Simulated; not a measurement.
**MnHg: under pressure**

One table from this session's results is given with a row withheld; the runs are named, their logs left out.

Computed with an electronic-structure code (DFT PBE, scalar-relativistic, plane waves, PAW, unless a step's input says otherwise).

1 further run of the same task is left out (set aside as unsound or not needed).

## The structure to begin with

Symmetry: Pm-3m, No. 221, cubic system. Conventional cell: a = 3.324 Å, b = 3.324 Å, c = 3.324 Å, α = 90.00°, β = 90.00°, γ = 90.00°. Mn (site symmetry m-3m) is surrounded by 8 Hg at 2.88 Å. Around Hg (site symmetry m-3m) lie 8 Mn at 2.88 Å.

As a file:

```xyz
2
Lattice="3.3243 0.0000 0.0000 0.0000 3.3243 0.0000 0.0000 0.0000 3.3243" Properties=species:S:1:pos:R:3 pbc="T T T"
Mn    1.6621    1.6621    1.6621
Hg    0.0000    0.0000    0.0000
```

It is the result of an earlier relaxation at this level (volume 18.37 Å³/atom; gap on the mesh: none (metal), site moments up to 3.9 μB).

Set-up of the first run:

Input file input.yaml:

```yaml
crystal:
  lattice:
    - [3.3350664314, 0.0, 0.0]
    - [0.0, 3.3350664314, 0.0]
    - [0.0, 0.0, 3.3350664314]
  atoms:
    - { symbol: Mn, position: [0.5, 0.5, 0.5], spin: 4.3 }
    - { symbol: Hg, position: [0.0, 0.0, 0.0] }
basis:
  ecutwfc: 420
kpoints:
  mp_grid: { grid: [12, 12, 12] }
hamiltonian:
  xc: pbe
scf:
  occupations: { method: gaussian, width: 0.1 }
output:
  forces: true
  stress: true
  eigenvalues: true
  populations: true
magnetization:
  spin_polarized: true
relax:
  adjacent_minimum: "off"
  f_tol: 0.008
  max_steps: 50
  cell: { stress_tol: 0.08, p_target: -1.0 }
```

On the command line:

```sh
$ dft run input.yaml --threads 1 --pin off --max-ram 2560MiB --backend cpu --events-out ev --progress --plain --runs-dir out
```

Steps of the session up to this table: Target pressure -1 GPa; Target pressure 1 GPa; Relaxing at 4 GPa; Target pressure 12 GPa; 25 GPa; Target pressure 50 GPa; Target pressure 90 GPa.

One table of the session follows, with a row left open; its other results are not shown here.

Lengths are those of the vectors of the cell that was run:

```
P (GPa)  V (Å³/atom)  a (Å)  b (Å)  c (Å)  ΔH (eV/atom)
     -1        18.61  3.339  3.339  3.339        -0.115
      0        18.37  3.324  3.324  3.324         0.000
      1        18.14  3.310  3.310  3.310         0.114
      4        17.43  3.266  3.266  3.266         0.448
     12        16.27  3.192  3.192  3.192         1.287
     25            ?      ?      ?      ?             ?
     50        13.36  2.990  2.990  2.990         4.736
     90        12.02  2.886  2.886  2.886         7.885
```

**Question.** Estimate the row for P (GPa) = 25.

Worked estimate for «V (Å³/atom)». A straight line through the neighbours (12, 16.27) and (50, 13.36) gives 16.27 + (13.36 − 16.27) × (25 − 12) / (50 − 12) = 15.27; a parabola fitted to 4 rows on both sides gives 15.15.

**Answer.** V (Å³/atom): 14.90; a (Å): 3.100; b (Å): 3.100; c (Å): 3.100; ΔH (eV/atom): 2.544. In «V (Å³/atom)» the line misses by +0.37 and the parabola by +0.25.

ΔH is E + PV over the energy at zero pressure; a, b and c are the vectors of the computed cell. 

Cost: 8 timed runs behind this (inputs of 2 atoms) needed 34 to 75 s of wall time each (median 41 s), on one thread of Arm Neoverse V1 or Intel Xeon at 2.5 GHz (Skylake/Cascade Lake). For example: PBE cell relaxation, 75 s. The hosts were shared with other jobs. The program was a development build.
